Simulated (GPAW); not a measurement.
MnS in GPAW: convergence with k mesh

The system is MnS.

```
Mn S
1.0
     0.00000    2.47346    2.47346
     2.47346    0.00000    2.47346
     2.47346    2.47346    0.00000
Mn S
1 1
Direct
  0.00000 0.00000 0.00000
  0.75000 0.75000 0.75000
```

The cell is a database's computed one.

- Program: GPAW 26.7.0
- Task: convergence study
- Functional: r2SCAN
- Potentials or basis: GPAW PAW data sets (gpaw-data 1.2.1)
- Cutoff: 600 eV
- Basis: pw
- k mesh: 2 × 2 × 2
- Occupations: fermi-dirac, width 0.05 eV
- Spin: collinear spin, ferromagnetic start
- Starting moments: [4.0, 0.0] μB

These are the settings of the first run; the series varies k mesh, with any setting tied to it.

Hardware: 1 thread of Arm Neoverse V1, on a shared host.

```
      k mesh  energy less the tightest run, at zero smearing (meV/atom)  pressure (GPa)  largest site moment (μB)  SCF cycles  CPU time (s)  peak memory (GiB)
   2 × 2 × 2                                                     117.49           42.47                      3.73          16            15               0.24
   3 × 3 × 3                                                     -87.52           31.96                      3.33          15            16               0.24
   4 × 4 × 4                                                     -14.40           33.32                      3.37          17            30               0.25
   5 × 5 × 5                                                       5.50           30.79                      3.23          22            46               0.25
   6 × 6 × 6                                                      -2.48           34.11                      3.40          16            50               0.26
   7 × 7 × 7                                                       1.26           33.76                      3.37          16            63               0.26
   8 × 8 × 8                                                      -0.36           34.37                      3.40          16            89               0.27
10 × 10 × 10                                                       0.97           34.06                      3.38          16           140               0.28
12 × 12 × 12                                                       0.00           34.10                      3.39          16           210               0.31
```

Against the tightest run, the energy stays within 1 meV/atom from 8 × 8 × 8 on; the pressure stays within 0.1 GPa from 10 × 10 × 10 on; the largest site moment stays within 0.02 μB from 6 × 6 × 6 on. Meshes of other sizes hit other points, so gaps and Fermi surfaces needn't settle smoothly. The tightest run that finished is the yardstick and may itself not be fully converged.

Caveat, for the tightest run too: the pressure on the cell as given is tens of GPa; the PAW data sets were made with another functional, which shifts forces and pressure a little; a cell with one magnetic atom can't hold antiferromagnetic order, which such compounds often take; semilocal functionals often make such compounds metallic where correlation or magnetic order opens a gap, which also shifts bond lengths.
